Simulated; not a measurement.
ZrO2:

```
Zr O
1.0
     3.59610    0.00000    0.00000
     0.00000    3.59610    0.00000
     0.00000    0.00000    5.17700
Zr O
2 4
Direct
  0.50000 0.50000 0.50000
  0.00000 0.00000 0.00000
  0.50000 0.00000 0.79700
  0.50000 0.00000 0.29700
  0.00000 0.50000 0.70300
  0.00000 0.50000 0.20300
```

```yaml
Program: an electronic-structure code
Task: relaxation of cell and atoms
Functional: revPBE
Dispersion: D4
Potentials_or_basis: built-in PAW
Cutoff: "420 eV (not typed: the program's choice for these potentials)"
k_mesh: 7 × 7 × 5
Occupations: fermi-dirac, width 0.05 eV
Spin: no spin polarisation
```

At the start: volume 11.16 Å³/atom.

Problem. How do energy, volume and symmetry change on relaxing?

Solution. It ends after 9 steps and the volume is 11.32 Å³/atom (+1.5 %); space group P4_2/nmc (No. 137, to 0.05 Å).

The path:
```tsv
step	energy change (eV)	largest force (eV/Å)	volume (Å³)
1	0.0000	0.1117	66.95
2	-0.0037	0.1340	67.44
3	-0.0086	0.0886	67.63
4	-0.0104	0.0078	68.02
5	-0.0115	0.0032	67.79
6	-0.0113	0.0000	67.87
7	-0.0156	0.0007	67.87
8	-0.0154	0.0001	67.93
9	-0.0156	0.0002	67.93
```

Final structure:
```
Zr O
1.0
     3.59952    0.00000    0.00000
     0.00000    3.59952    0.00000
     0.00000    0.00000    5.24306
Zr O
2 4
Direct
  0.50000 0.50000 0.50000
  0.00000 0.00000 0.00000
  0.50000 0.00000 0.80615
  0.50000 0.00000 0.30615
  0.00000 0.50000 0.69385
  0.00000 0.50000 0.19385
```

Caveat: the plane-wave basis is chosen anew once the cell has moved, so the energies of steps on either side of that aren't comparable; the pressure holds a Pulay correction of +0.7 GPa for the finite cutoff; the PAW data sets come from PBE, with cores solved anew for the run's functional, which leaves a small shift of forces and pressure.

The revPBE+D4 cell relaxation behind this (6 atoms in its input) took 10 s (wall time) on 2 threads of Intel Xeon 6975P-C (Granite Rapids), with a peak memory of 0.47 GiB. Command: `dft run input.yaml --threads 2 --pin off --max-ram 5632MiB --backend cpu --events-out ev --progress --plain --runs-dir out`. The host was shared, so the time is rough. The program was a development build.
